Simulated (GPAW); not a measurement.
Runs of GPAW 26.7.0 on MgO. Symmetry: Fm-3m, No. 225, cubic system. The conventional cell has a = 4.194 Å, b = 4.194 Å, c = 4.194 Å, α = 90.00°, β = 90.00°, γ = 90.00°. Mg (site symmetry m-3m) is surrounded by 6 O at 2.10 Å. Around O (site symmetry m-3m) lie 6 Mg at 2.10 Å. The cell is a database's computed one.

| task | level | potentials or basis | cell | k mesh | cutoff (eV) | band path | band points | optimizer | fmax | max steps | grid spacing | gap on the mesh (eV) | pressure (GPa) | relaxed volume (Å³/atom) |
| --- | --- | --- | --- | --- | --- | --- | --- | --- | --- | --- | --- | --- | --- | --- |
| band structure | OLYP+D4 | PAW data sets generated in the run's folder for this functional, lcao:dzp | as given | 11 × 11 × 11 | - | GXWKGLUWLK,UX | 60 | - | - | - | 0.18 Å | 5.04 | - | - |
| single point | AM05 | PAW data sets generated in the run's folder for this functional, pw | as given | 11 × 11 × 11 | 800 | - | - | - | - | - | - | (c) | (a) | - |
| single point | LDA | the program's PAW data sets (release 1.2.1) made for this functional, pw | as given | 11 × 11 × 11 | 800 | - | - | - | - | - | - | 4.80 | -3.7 | - |
| single point | PBE | GPAW PAW data sets (gpaw-data 1.2.1), pw | as given | 11 × 11 × 11 | 800 | - | - | - | - | - | - | 4.89 | 7.0 | - |
| relaxation of cell and atoms | LDA | the program's PAW data sets (release 1.2.1) made for this functional, pw | relaxed | 11 × 11 × 11 | 800 | - | - | FIRE | 0.02 eV/Å | 40 | - | 5.04 | 0.3 | 9.00 |
| band structure | r2SCAN | GPAW PAW data sets (gpaw-data 1.2.1), pw | as given | 9 × 9 × 9 | 800 | GXWKGLUWLK,UX | 100 | - | - | - | - | 5.80 | 2.0 | - |
| band structure | PBE | PAW data sets generated in the run's folder for this functional, pw | as given | 9 × 9 × 9 | 800 | GXWKGLUWLK,UX | 100 | - | - | - | - | 4.89 | 7.0 | - |
| band structure | BEEF-vdW | GPAW PAW data sets (gpaw-data 1.2.1), pw | as given | 9 × 9 × 9 | 800 | GXWKGLUWLK,UX | 60 | - | - | - | - | 5.24 | - | - |
| single point | r2SCAN | GPAW PAW data sets (gpaw-data 1.2.1), pw | as given | 11 × 11 × 11 | 800 | - | - | - | - | - | - | 5.80 | 2.0 | - |
| relaxation of cell and atoms | PBEsol | PAW data sets generated in the run's folder for this functional, pw | relaxed | 11 × 11 × 11 | 800 | - | - | BFGS | 0.02 eV/Å | 60 | - | 4.60 | 0.0 | 9.40 |
| single point | optB88-vdW | GPAW PAW data sets (gpaw-data 1.2.1), pw | as given | 11 × 11 × 11 | 800 | - | - | - | - | - | - | (b) | - | - |

Alike in all rows: no spin polarisation; smearing fermi-dirac 0.05 eV.

Fill in the values left out.

(a) 3.7; (b) 5.15; (c) 4.86.

Caveats: an odd mesh through Γ misses points on the zone boundary, where band edges often lie (some runs); the PAW data sets were made with another functional, which shifts forces and pressure a little (some runs); the real-space grid changes only in steps as the cell moves (some runs); the real-space grid adds noise to forces (some runs); the basis of atomic orbitals isn't converged, which shifts pressures, moduli and gaps (some runs).

Not every run made on this cell is shown here.

Run times: 11 timed runs behind this (inputs of 2 atoms) took 11 s to 3.5 min of wall time each (median 20 s), on one thread of various Arm Neoverse and Intel Xeon processors. Of these: optB88-vdW single point, 11 s; PBE single point, 12 s; PBEsol cell relaxation, 20 s; PBE band structure, 25 s; LDA cell relaxation, 48 s; OLYP+D4 band structure, 3.5 min. Each time covers all that its run computed. The hosts were shared with other jobs.
